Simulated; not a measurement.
Crystal: TaRu.

```
CELL_PARAMETERS angstrom
3.05300 0.00000 0.00000
0.00000 3.05300 0.00000
0.00000 0.00000 3.38900
ATOMIC_POSITIONS crystal
Ta 0.50000 0.50000 0.50000
Ru 0.00000 0.00000 0.00000
```

Base run:

| Quantity | Value |
| --- | --- |
| Program | unnamed code |
| Functional | PBEsol |
| Potentials or basis | all-electron LAPW, inner shells corrected to Dirac's equation |
| Cutoff | 274 eV |
| Density cutoff | 1098 eV |
| Basis error allowed | 0.001 eV/atom |
| k mesh | 9 × 9 × 8 |
| Occupations | fermi-dirac, width 0.05 eV |
| Spin | no spin polarisation |

Its results: pressure -4.9 GPa.

Question: After a change of settings the same cell gave: pressure 4.8 GPa. Which change was it?
A. potentials or basis from all-electron LAPW, inner shells corrected to Dirac's equation to all-electron LAPW, non-relativistic
B. potentials or basis from all-electron LAPW, inner shells corrected to Dirac's equation to all-electron LAPW, scalar-relativistic
C. potentials or basis from all-electron LAPW, inner shells corrected to Dirac's equation to all-electron PAW datasets made for the crystal

Answer: A.

Caveats: relativity is left out, which matters for the heavier elements (some runs).

Not every run made on this cell is shown here.

Wall times with 2 atoms in the input: PBEsol single point, 39 s on one thread of Arm Neoverse V2; PBEsol band structure (3 runs), 43 to 56 s each on one thread of Arm Neoverse V1. Each time covers all that its run computed. The hosts were shared with other jobs. The program was a development build.
